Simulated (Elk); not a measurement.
An Elk run on I with settings drawn from a wide range, so not all are converged; totals and levels move with the basis, and no second program has checked them. Method: DFT, LDA (Perdew-Zunger), all-electron APW+lo, Dirac cores, scalar-relativistic bands (Elk 11.2.3 with local patches). Elk's input is in atomic units.

Command: `OMP_NUM_THREADS=1 elk` The run took about 48 s on 1 thread of a shared machine.

```
tasks
  0
  110
  115
  33
  43
  53

xctype
  2

rgkmax
  9

gmaxvr
  12

lmaxapw
  10

lmaxo
  8

lmaxi
  4

nrmtscf
  2

nempty
  8

epspot
  1e-07

epsengy
  1e-05

maxscl
  60

swidth
  0.001

stype
  3

lradstp
  4

mixtype
  3

hmaxvr
  6

tforce
  .true.

autolinengy
  .true.

sppath
  './'

avec
  -3.05654885863 3.05654885863 8.05931909411
  3.05654885863 -3.05654885863 8.05931909411
  3.05654885863 3.05654885863 -8.05931909411

atoms
  1
  'I.in'
  1
  0.000000000000 0.000000000000 0.000000000000   0.000 0.000 0.000

ngridk
  10 10 10

plot3d
  0 0 0
  1 0 0
  0 1 0
  0 0 1
  25 25 25
```

Muffin-tin radii in the species files: I 2.60 bohr.

Structure from Materials Project entry mp-601148 (possibly hypothetical), not relaxed further.

No spin–orbit coupling, which matters for the heavy atoms here.

Problem. What does the run give?

Solution. It converged; total energy -7113.2934 Ha, charge error 0.0002 e; sphere charges I 50.78 e; gap none; I core levels 1s 32919.3, 2s 5081.2, 2p1/2 4769.5, 2p3/2 4471.1, 3s 1020.9, 3p1/2 891.9, 3p3/2 835.7, 3d3/2 607.4, 3d5/2 595.6, 4s 174.7, 4p1/2 129.6, 4p3/2 118.6 eV below the Fermi level; 16 SCF iterations.
